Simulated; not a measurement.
One structure, 4 elements: BAs, AlAs, GaAs, InAs

Plane-wave DFT with scalar-relativistic PAW potentials, cutoff 420 eV, Γ-centred meshes chosen by cell and gap, Gaussian smearing with energies taken to zero width. Every cell was relaxed (cell and atoms) in a run of its own, within the symmetry of its start. Functional: LDA.

All members share space group P6_3mc and the same sites; only the element on one set of sites changes (B, Al, Ga, In). Members needn't be the stable form of their composition. Energies over the elements, where given, are against the elements' standard states in the same functional (H₂, N₂, O₂ and halogens uncorrected, Hg as a solid). The first member:

Space group P6_3mc (No. 186). a = 3.329 Å, b = 3.329 Å, c = 5.514 Å, α = 90.00°, β = 90.00°, γ = 120.00°
| atom | site | symmetry | x | y | z |
| --- | --- | --- | --- | --- | --- |
| B | 2b | 3m. | 0.3333 | 0.6667 | 0.3745 |
| As | 2b | 3m. | 0.3333 | 0.6667 | 0.0005 |

| compound | V (Å³/atom) | a (Å) | c (Å) | gap on mesh (eV) | energy over elements (eV/atom) |
| --- | --- | --- | --- | --- | --- |
| BAs | 13.23 | 3.329 | 5.514 | 1.05 | -0.035 |
| GaAs | 21.97 | 3.947 | 6.512 | 0.50 | -0.312 |
| InAs | 27.34 | 4.251 | 6.988 | 0.00 | -0.198 |

**Question.** Predict the member with Al.

**Answer.** V (Å³/atom) 22.29, a (Å) 3.971, c (Å) 6.529, gap on mesh (eV) 1.65, energy over elements (eV/atom) -0.466. Interpolating linearly in period between B and Ga would give 17.60 Å³/atom (21.0 % too small) and a gap of 0.77 eV, with -0.173 eV/atom over the elements. Over the whole series the volume has no steady trend down the group (least for B); a gap opens only for B, Al, Ga (gaps under about 0.1 eV aren't resolved; a zero can be real, or an error of the semilocal functional, which closes small gaps); binding against the elements is strongest for Al. Ga is no larger than Al here (21.97 against 22.29 Å³/atom), as one expects from the filled 3d shell's poor screening.

Run times: 9 timed runs behind this needed 0.89 s to 1.7 min of wall time each (median 22 s), on 1 to 8 threads of various AMD EPYC, Arm Neoverse and Intel Xeon processors (where recorded). Launch command of the longest: `dft run input.yaml --threads 1 --pin off --max-ram 2560MiB --backend cpu --events-out ev --progress --plain --runs-dir out`. Some hosts were shared with other jobs. The program was a development build.
